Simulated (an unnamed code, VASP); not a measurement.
**Cross-check of Al2O3 between VASP and the unnamed code**

Aim: how closely do two programs agree when they are given the same cell, functional and k mesh?

Main program and level: unnamed code; plane waves, with VASP 6.6.1 beside it; single point at PBEsol and dielectric response at LDA.

## (1) The structure

Symmetry: R-3c, No. 167, trigonal system. The conventional cell has a = 4.758 Å, b = 4.758 Å, c = 12.990 Å, α = 90.00°, β = 90.00°, γ = 120.00°. Al has 6 O at 1.85 to 1.97 Å nearest. O has 4 Al at 1.85 to 1.97 Å nearest. Farther neighbours and most contacts between anions are not listed.

## (2) VASP: single point, PBEsol

A single point gives forces, pressure and levels at one fixed geometry, so differences don't come from the geometry; what else differs is listed under the comparison.

Lines of VASP's logs that name or quote its potential files are left out.

File INCAR:

```
SYSTEM = Al2O3
PREC = Accurate
ENCUT = 520
EDIFF = 1E-05
NELM = 100
ISMEAR = 0
SIGMA = 0.05
LREAL = .FALSE.
ALGO = Normal
GGA = PS
NBANDS = 34
LORBIT = 11
LWAVE = .FALSE.
LCHARG = .FALSE.
KPAR = 16
```

File POSCAR:

```
Al2O3
1.0
    2.3790760000      1.3735601700      4.3299000000
   -2.3790760000      1.3735601700      4.3299000000
    0.0000000000     -2.7471203400      4.3299000000
Al O
4 6
Direct
    0.3522900000      0.3522900000      0.3522900000
    0.1477100000      0.1477100000      0.1477100000
    0.6477100000      0.6477100000      0.6477100000
    0.8522900000      0.8522900000      0.8522900000
    0.5562100000      0.9437900000      0.2500000000
    0.2500000000      0.5562100000      0.9437900000
    0.9437900000      0.2500000000      0.5562100000
    0.4437900000      0.0562100000      0.7500000000
    0.7500000000      0.4437900000      0.0562100000
    0.0562100000      0.7500000000      0.4437900000
```

File KPOINTS:

```
Automatic mesh
0
Gamma
6 6 6
0 0 0
```

Potentials, in the order of the species: Al and O (PBE family, release 64).

Started as:

```console
> mpirun -np 16 vasp_std
```

Numbers of over 12 decimals in the logs are rounded to 6 here.

What it wrote:

```text
[banner, memory and clock lines left out]
running   16 mpi-ranks, on    1 nodes
 distrk:  each k-point on    1 cores,   16 groups
 distr:  one band on    1 cores,    1 groups

 POSCAR found type information on POSCAR AlO
 POSCAR found :  2 types and      10 ions
|                                                                             |
|           W    W    AA    RRRRR   N    N  II  N    N   GGGG   !!!           |
|           W    W   A  A   R    R  NN   N  II  NN   N  G    G  !!!           |
|           W    W  A    A  R    R  N N  N  II  N N  N  G       !!!           |
|           W WW W  AAAAAA  RRRRR   N  N N  II  N  N N  G  GGG   !            |
|           WW  WW  A    A  R   R   N   NN  II  N   NN  G    G                |
|           W    W  A    A  R    R  N    N  II  N    N   GGGG   !!!           |
|                                                                             |
|     For optimal performance we recommend to set                             |
|       NCORE = 2 up to number-of-cores-per-socket                            |
|     NCORE specifies how many cores store one orbital (NPAR=cpu/NCORE).      |
|     This setting can greatly improve the performance of VASP for DFT.       |
|     The default, NCORE=1 might be grossly inefficient on modern             |
|     multi-core architectures or massively parallel machines. Do your        |
|     Unfortunately you need to use the default for GW and RPA                |
|     calculations (for HF NCORE is supported but not extensively tested      |
|     yet).                                                                   |
|                                                                             |

|                                                                             |
|               ----> ADVICE to this user running VASP <----                  |
|                                                                             |
|     You enforced a specific xc type in the INCAR file but a different       |
|     [... a line on the potential file left out ...]
|     I HOPE YOU KNOW WHAT YOU ARE DOING!                                     |
|                                                                             |

 LDA part: xc-table for (Slater+PW92), standard interpolation
 POSCAR, INCAR and KPOINTS ok, starting setup
 FFT: planning ... GRIDC
 FFT: planning ... GRID_SOFT
 FFT: planning ... GRID
 WAVECAR not read
 entering main loop
       N       E                     dE             d eps       ncg     rms          rms(c)
DAV:   1     0.223121092868E+03    0.22312E+03   -0.25437E+04  2176   0.134E+03
DAV:   2    -0.732618407467E+02   -0.29638E+03   -0.28566E+03  2792   0.290E+02
DAV:   3    -0.858340291850E+02   -0.12572E+02   -0.12526E+02  2808   0.613E+01
DAV:   4    -0.859311540115E+02   -0.97125E-01   -0.97078E-01  2688   0.622E+00
DAV:   5    -0.859323095417E+02   -0.11555E-02   -0.11554E-02  2756   0.678E-01    0.165E+01
DAV:   6    -0.787242760125E+02    0.72080E+01   -0.25938E+01  2650   0.271E+01    0.602E+00
DAV:   7    -0.786860583565E+02    0.38218E-01   -0.76797E-01  2630   0.432E+00    0.323E+00
DAV:   8    -0.786570697795E+02    0.28989E-01   -0.74545E-02  2702   0.214E+00    0.629E-01
DAV:   9    -0.786561719063E+02    0.89787E-03   -0.17382E-02  2792   0.690E-01    0.324E-01
DAV:  10    -0.786564365111E+02   -0.26460E-03   -0.48139E-04  2548   0.134E-01    0.653E-02
DAV:  11    -0.786564064555E+02    0.30056E-04   -0.24522E-04  2670   0.883E-02    0.244E-02
DAV:  12    -0.786564074989E+02   -0.10434E-05   -0.10148E-05  1624   0.205E-02
   1 F= -.78656407E+02 E0= -.78656407E+02  d E =-.376641E-19
```

From OUTCAR (step 2):

```text
ion  position               nearest neighbor table
   1  0.352  0.352  0.352-  10 1.85   8 1.85   9 1.85   5 1.97   6 1.97   7 1.97   2 2.66   3 2.79
                             3 2.79   3 2.79   2 3.22   2 3.22   2 3.22
   2  0.148  0.148  0.148-   9 1.85   8 1.85  10 1.85   5 1.97   7 1.97   6 1.97   1 2.66   4 2.79
                             4 2.79   4 2.79   1 3.22   1 3.22   1 3.22
   3  0.648  0.648  0.648-   7 1.85   5 1.85   6 1.85   8 1.97   9 1.97  10 1.97   4 2.66   1 2.79
                             1 2.79   1 2.79   4 3.22   4 3.22   4 3.22
   4  0.852  0.852  0.852-   6 1.85   5 1.85   7 1.85   8 1.97  10 1.97   9 1.97   3 2.66   2 2.79
                             2 2.79   2 2.79   3 3.22   3 3.22   3 3.22
   5  0.556  0.944  0.250-   3 1.85   4 1.85   1 1.97   2 1.97
   6  0.250  0.556  0.944-   4 1.85   3 1.85   1 1.97   2 1.97
   7  0.944  0.250  0.556-   3 1.85   4 1.85   2 1.97   1 1.97
   8  0.444  0.056  0.750-   1 1.85   2 1.85   3 1.97   4 1.97
   9  0.750  0.444  0.056-   2 1.85   1 1.85   3 1.97   4 1.97
  10  0.056  0.750  0.444-   1 1.85   2 1.85   4 1.97   3 1.97

  LATTYP: Found a trigonal (rhomboedric) cell.
 ALAT       =     5.1278362069
 COS(alpha) =     0.5694948623

 Subroutine GETGRP returns: Found 12 space group operations
 (whereof  6 operations were pure point group operations)

The static configuration has the point symmetry S_6 .
 The point group associated with its full space group is D_3d.

 Found     32 irreducible k-points:

   k-points           NKPTS =     32   k-points in BZ     NKDIM =     32   number of bands    NBANDS=     34

   dimension x,y,z NGX =    40 NGY =   40 NGZ =   40
   dimension x,y,z NGXF=    80 NGYF=   80 NGZF=   80

   ENCUT  =  520.0 eV  38.22 Ry    6.18 a.u.   9.53  9.53  9.53*2*pi/ulx,y,z

   NELECT =      48.0000    total number of electrons

 k-points in reciprocal lattice and weights: Automatic mesh
   0.00000000  0.00000000  0.00000000       0.005
   0.16666667  0.00000000  0.00000000       0.028
   0.33333333  0.00000000  0.00000000       0.028
   0.50000000  0.00000000 -0.00000000       0.014
   0.16666667  0.16666667  0.00000000       0.028
   0.33333333  0.16666667  0.00000000       0.056
   0.50000000  0.16666667  0.00000000       0.056
  -0.33333333  0.16666667 -0.00000000       0.056
  -0.16666667  0.16666667  0.00000000       0.028
[...]
-0.33333333  0.50000000  0.33333333       0.028
   0.50000000  0.50000000  0.50000000       0.005

 average (electrostatic) potential at core
       1 -71.0891       2 -71.0891       3 -71.0891       4 -71.0891       5 -67.0031
       6 -67.0031       7 -67.0031       8 -67.0031       9 -67.0031      10 -67.0031

 E-fermi :   6.3480

 k-point     1 :       0.0000    0.0000    0.0000
  band No.  band energies     occupation
    ...
     20       5.5472      2.00000
     21       5.5472      2.00000
     22       6.0131      2.00000
     23       6.0131      2.00000
     24       6.0489      2.00000
     25      12.1925      0.00000
     26      15.0424      0.00000
     27      16.7323      0.00000
     28      17.4485      0.00000
     29      17.4485      0.00000
    ...

 k-point     2 :       0.1667    0.0000    0.0000
  band No.  band energies     occupation
    ...
     20       5.1677      2.00000
     21       5.3525      2.00000
     22       5.7009      2.00000
     23       5.9722      2.00000
     24       5.9993      2.00000
     25      12.8260      0.00000
     26      15.5570      0.00000
     27      16.2812      0.00000
     28      17.1064      0.00000
     29      17.1802      0.00000
    ...

 k-point     3 :       0.3333    0.0000    0.0000
  band No.  band energies     occupation
    ...
     20       4.6724      2.00000
     21       5.1932      2.00000
     22       5.4945      2.00000
     23       5.8205      2.00000
     24       5.8634      2.00000
     25      14.1373      0.00000
     26      15.7485      0.00000
     27      16.0668      0.00000
     28      16.4791      0.00000
     29      16.8120      0.00000
    ...

  Total        1.3078991      1.3078991      0.7881609      0.0000000      0.0000000      0.0000000
  in kB       24.6830999     24.6831000     14.8744308      0.0000000      0.0000000      0.0000000
  external PRESSURE =      21.4135436 kB  Pullay stress =       0.0000000 kB

  energy-cutoff  :      520.00
  volume of cell :       84.90
      direct lattice vectors                 reciprocal lattice vectors
     2.379076000  1.373560170  4.329900000     0.210165627  0.121339181  0.076984072
    -2.379076000  1.373560170  4.329900000    -0.210165627  0.121339181  0.076984072
     0.000000000 -2.747120340  4.329900000     0.000000000 -0.242678363  0.076984072

 POSITION                                       TOTAL-FORCE (eV/Angst)
 -----------------------------------------------------------------------------------
      0.00000      0.00000      4.57614         0.000000     -0.000000     -0.069792
      0.00000      0.00000      1.91871         0.000000      0.000000      0.069792
      0.00000      0.00000      8.41356         0.000000     -0.000000      0.069792
      0.00000      0.00000     11.07099         0.000000      0.000000     -0.069792
     -0.92208      1.37356      7.57733        -0.039189     -0.000000     -0.000000
     -0.72850     -1.48533      7.57733         0.019595     -0.033939      0.000000
      1.65058      0.11177      7.57733         0.019595      0.033939      0.000000
      0.92208     -1.37356      5.41238         0.039189      0.000000     -0.000000
      0.72850      1.48533      5.41238        -0.019595      0.033939      0.000000
     -1.65058     -0.11177      5.41238        -0.019595     -0.033939      0.000000
 -----------------------------------------------------------------------------------
    total drift:                               -0.000000     -0.000000     -0.000000

  FREE ENERGIE OF THE ION-ELECTRON SYSTEM (eV)
  ---------------------------------------------------
  free  energy   TOTEN  =       -78.6564074989 eV

  energy  without entropy=      -78.6564074989  energy(sigma->0) =      -78.65640750

 total charge
# of ion       s       p       d       tot
------------------------------------------
    1        0.314   0.407   0.000   0.721
    2        0.314   0.407   0.000   0.721
    3        0.314   0.407   0.000   0.721
    4        0.314   0.407   0.000   0.721
    5        1.543   3.628   0.000   5.170
    6        1.543   3.628   0.000   5.170
    7        1.543   3.628   0.000   5.170
    8        1.543   3.628   0.000   5.170
    9        1.543   3.628   0.000   5.170
   10        1.543   3.628   0.000   5.170
--------------------------------------------------
tot         10.512  23.393   0.000  33.905

[... 3 further parts left out ...]
```

The run ends at a pressure of 2.14 GPa, with forces up to 0.070 eV/Å.

## (3) the unnamed code: single point, PBEsol

The unnamed code runs on its default PAW (the set named soft_2) files.

The same cell, functional, mesh and smearing now go to the unnamed code, which takes its cutoff from its data sets.

File input.yaml:

```yaml
crystal:
  lattice:
    - [2.379076, 1.37356017, 4.3299]
    - [-2.379076, 1.37356017, 4.3299]
    - [0.0, -2.74712034, 4.3299]
  atoms:
    - { symbol: Al, position: [0.35229, 0.35229, 0.35229] }
    - { symbol: Al, position: [0.14771, 0.14771, 0.14771] }
    - { symbol: Al, position: [0.64771, 0.64771, 0.64771] }
    - { symbol: Al, position: [0.85229, 0.85229, 0.85229] }
    - { symbol: O, position: [0.55621, 0.94379, 0.25] }
    - { symbol: O, position: [0.25, 0.55621, 0.94379] }
    - { symbol: O, position: [0.94379, 0.25, 0.55621] }
    - { symbol: O, position: [0.44379, 0.05621, 0.75] }
    - { symbol: O, position: [0.75, 0.44379, 0.05621] }
    - { symbol: O, position: [0.05621, 0.75, 0.44379] }
hamiltonian:
  xc: pbesol
  pseudopotentials: { kind: paw }
kpoints:
  mp_grid: { grid: [6, 6, 6] }
scf:
  occupations: { method: gaussian, width: 0.05 }
  n_extra_bands: 6
output:
  forces: true
  stress: true
  eigenvalues: true
```

Started as:

```console
> dft run input.yaml --threads 4 --pin off --max-ram 9216MiB --backend cpu --events-out ev --progress --plain --runs-dir out
```

What it wrote:

```text
scf.n_extra_bands = 6 over 24 filled bands (N_el = 48.0): the run solves 30 bands
Engine: dft, aarch64-unknown-linux-gnu
Pseudopotentials: kind: paw
Pseudopotential: Al, paw, valence charge 3, recommended cutoff 420 eV (normal), Al.paw
Pseudopotential: O, paw, valence charge 6, recommended cutoff 420 eV (normal), O.paw
Functional definition: PBEsol
  exchange = pbesol_x
  correlation = pbesol_c
Crystal: 10 atoms, lattice volume = 84.896 Å³
Basis set: ecut = 420 eV, 1653 PW (Γ), exchange–correlation on 72×72×72 points (8 copies of the dense FFT grid, shifted against one another)
Bands: 30, of which v1, the nominal top of the filled ones, is band 24 counted from 1 (23 counted from 0)
Symmetry: 12 space group operations
Space group: R-3c (ITA 167), of the structure as read, at distance tolerance 4.4e-5 Å
k-points: 32 of 216
Non-local potential: Al, projectors of the file, l = 0: 2, l = 1: 2, l = 2: 1
Non-local potential: O, projectors of the file, l = 0: 2, l = 1: 2, l = 2: 1
PAW form: soft (Blöchl's): semilocal exchange-correlation on the pseudo side does not see the compensation charge
PAW frozen core: Al, regenerated for the run's functional, and the local potential with it (the file was generated under x = pbe(κ = 0.804, μ = 0.219515), c = pbe(β = 0.066725))
PAW frozen core: O, regenerated for the run's functional, and the local potential with it (the file was generated under x = pbe(κ = 0.804, μ = 0.219515), c = pbe(β = 0.066725))
PAW one-centre angular grid: Al, 110 points (default); XC on 64 Gauss nodes
PAW one-centre angular grid: O, 110 points (default); XC on 64 Gauss nodes
Initial density: superposition of atomic densities (neutral atoms: chi_scale 0, normalization atom), corrected by the library's trained network
Initial wavefunctions: pseudopotential atomic-orbital guess
Functional: x = pbesol(κ = 0.804, μ = 0.123457), c = pbesol(β = 0.046)
SCF iter   1: F=—  HF=-5478.894121 eV  |F-HF|=—  |Δ(HF+E_count)|=         —  Δρ=1.61e-2  dr2=1.66e-1  ethr=1.77e-3  ⟨swp⟩=8.3  Hψ=5174  notcnv=0  defer=3
preconditioner: auto → Resta (q_TF=auto, 2.481 Å⁻¹)  ε∞=3.9  [insulator: Δε(μ)=6.021 eV  Ē_g=16.405 eV  σ=0.050 eV  W_gap=1.00  n_scr=20 (ndim 8)  ℏωp=27.9 eV  f_vac=0.000  D(μ)=0.00/eV (n_scr^D=0)  ε∞_Penn≈3.9]
SCF iter   2: F=—  HF=-5478.842790 eV  |F-HF|=—  |Δ(HF+E_count)|=   5.13e-2  Δρ=2.06e-3  dr2=1.87e-3  ethr=3.45e-4  ⟨swp⟩=2.3  Hψ=1888  notcnv=0  defer=50
SCF iter   3: F=—  HF=-5478.842959 eV  |F-HF|=—  |Δ(HF+E_count)|=   1.69e-4  Δρ=1.13e-3  dr2=5.66e-4  ethr=3.90e-6  ⟨swp⟩=2.2  Hψ=1271  notcnv=0  defer=50
SCF iter   4: F=—  HF=-5478.843032 eV  |F-HF|=—  |Δ(HF+E_count)|=   7.34e-5  Δρ=8.97e-5  dr2=6.00e-6  ethr=1.18e-6  ⟨swp⟩=2.0  Hψ=1511  notcnv=0  defer=50
SCF iter   5: F=—  HF=-5478.843045 eV  |F-HF|=—  |Δ(HF+E_count)|=   1.27e-5  Δρ=2.06e-5  dr2=2.46e-7  ethr=1.25e-8  ⟨swp⟩=2.9  Hψ=1777  notcnv=0  defer=50
SCF iter   6: F=-5478.843045 eV  HF=-5478.843045 eV  |F-HF|=4.44e-9  |Δ(HF+E_count)|=   9.39e-8  Δρ=3.68e-6  dr2=1.41e-8  ethr=2.08e-10  ⟨swp⟩=11.0  Hψ=4387  notcnv=0
SCF 1 converged in 6 iterations: F = -5478.843045 eV  dr2 = 1.41e-8
  greatest PAW one-centre occupation: 0.858 electrons in one spin orbital (limit 2), on the O atom at site 8 (counted from 0), in its partial waves of l = 0
SCF converged after 6 iterations
Free energy (F): -5478.843045 eV
Harris-Foulkes:  -5478.843045 eV  (|F-HF|=4.44e-9)
Internal energy: -5478.843045 eV  (E = F + TS)
E sigma→0 (E₀):  -5478.843045 eV
Fermi energy:    10.718830 eV
--- Per-component energies (eV) ---
  E_band       = 62.092252
  E_kinetic    = 1179.959750
  E_local      = -1969.804788  (includes V_loc(G=0)·N_el)
  E_nonlocal   = 326.878081
  E_hartree    = 725.862596
  E_xc         = -606.314317
  E_vxc        = -693.215637  (∫ρ·V_xc dr)
  E_paw        = -2737.163066  (= ΣΔE_a)
  E_vpaw       = -233.464506  (= ΣTr[D̂ρ^β])
  E_aug_tail   = 0.015117  (compensation charges beyond the density's cutoff)
  E_ewald      = -2398.564702
  E_core_change = 0.288284  (= ΣΔE_core)
  E_smearing   = -0.000000  (= −TS)
  E_closure    = 0.000000  (closes the sum)
  Σ components = -5478.843045   (vs F -5478.843045, Δ=0.00e0)
--- Forces (eV/Å), atoms counted from 1 ---
  atom   1  Al    -0.00000000    -0.00000000    -0.06731771
  atom   2  Al    -0.00000000    -0.00000000     0.06731771
  atom   3  Al     0.00000000    -0.00000000     0.06731771
  atom   4  Al     0.00000000     0.00000000    -0.06731771
  atom   5  O     -0.03333563     0.00000000     0.00000000
  atom   6  O      0.01666781    -0.02886950     0.00000000
  atom   7  O      0.01666781     0.02886950    -0.00000000
  atom   8  O      0.03333563     0.00000000     0.00000000
  atom   9  O     -0.01666781     0.02886950     0.00000000
  atom  10  O     -0.01666781    -0.02886950     0.00000000
  max |Σ_I F_I| component: 2.78e-17 eV/Å
--- Stress (GPa, compression-positive) ---
        2.396017       0.000000       0.000000
        0.000000       2.396017       0.000000
        0.000000       0.000000       1.525566
  P = ⅓ Tr σ = 2.1059 GPa (21.059 kbar)
--- Band table (eV; the first three rows and the last of 32) ---
  k-point 0: bands = [... 20 lower, 7.1480, 7.6166, 7.6166, 7.6515, 13.7861, 16.6544, 18.3434, 19.0601, ... 2 higher]
  k-point 1: bands = [... 20 lower, 6.9539, 7.3023, 7.5753, 7.6021, 14.4196, 17.1667, 17.8931, 18.7088, ... 2 higher]
  k-point 2: bands = [... 20 lower, 6.7968, 7.0960, 7.4228, 7.4657, 15.7313, 17.3613, 17.6745, 18.0785, ... 2 higher]
  k-point 31: bands = [... 20 lower, 7.2741, 7.2741, 7.2741, 7.2741, 16.2237, 16.2237, 18.6122, 18.6122, ... 2 higher]
```

The job ended after 1.5 s (4 threads of Arm Neoverse V1, shared host; peak memory 0.4 GiB).

The run ends at a pressure of 2.11 GPa, with forces up to 0.067 eV/Å.

## (4) Side by side

Known differences besides the potentials themselves: the cutoff is 420 eV in the unnamed code and 520 eV in VASP; the unnamed code makes its cores anew for this functional, VASP keeps those of its PBE data sets; VASP leaves aspherical gradient terms in its spheres out (LASPH is not set), the unnamed code keeps them. Total energies have different zeros and are not compared.

Compared:

```tsv
quantity	unnamed code	VASP	difference
pressure (GPa)	2.11	2.14	-0.04
pressure without the unnamed code's Pulay correction (GPa)	1.17	2.14	-0.97
gap on the k mesh (eV)	6.135	6.144	-0.009
```

Forces (eV/Å; atoms numbered as in POSCAR):

```tsv
atom	unnamed code x, y, z	VASP x, y, z
Al1	0.000, 0.000, -0.067	0.000, 0.000, -0.070
Al2	0.000, 0.000, 0.067	0.000, 0.000, 0.070
Al3	0.000, 0.000, 0.067	0.000, 0.000, 0.070
Al4	0.000, 0.000, -0.067	0.000, 0.000, -0.070
O5	-0.033, 0.000, 0.000	-0.039, 0.000, 0.000
O6	0.017, -0.029, 0.000	0.020, -0.034, 0.000
O7	0.017, 0.029, 0.000	0.020, 0.034, 0.000
O8	0.033, 0.000, 0.000	0.039, 0.000, 0.000
O9	-0.017, 0.029, 0.000	-0.020, 0.034, 0.000
O10	-0.017, -0.029, 0.000	-0.020, -0.034, 0.000
```

The forces differ by 2.8 meV/Å r.m.s., which is 9.0 % of the r.m.s. force of 0.03 eV/Å (both taken over all components). A gap on the mesh is an upper bound, since the band edges may lie between its points. The unnamed code's pressure holds a Pulay correction of 0.94 GPa; VASP's holds none.

(Continued in part 2 of 2.)

[Lines on the potential files, build, host, timing and source positions are cut from VASP's logs without a mark.]

[Logs are printed without paths, hosts, clocks, repeated set-up lines and the standing remarks that a program may print on its own settings, such as how far it seeks lower states.]

[Hosts, paths, dates, database ids (printed as entryN), source tags and the programs' standing remarks are cut or masked in the printed files.]
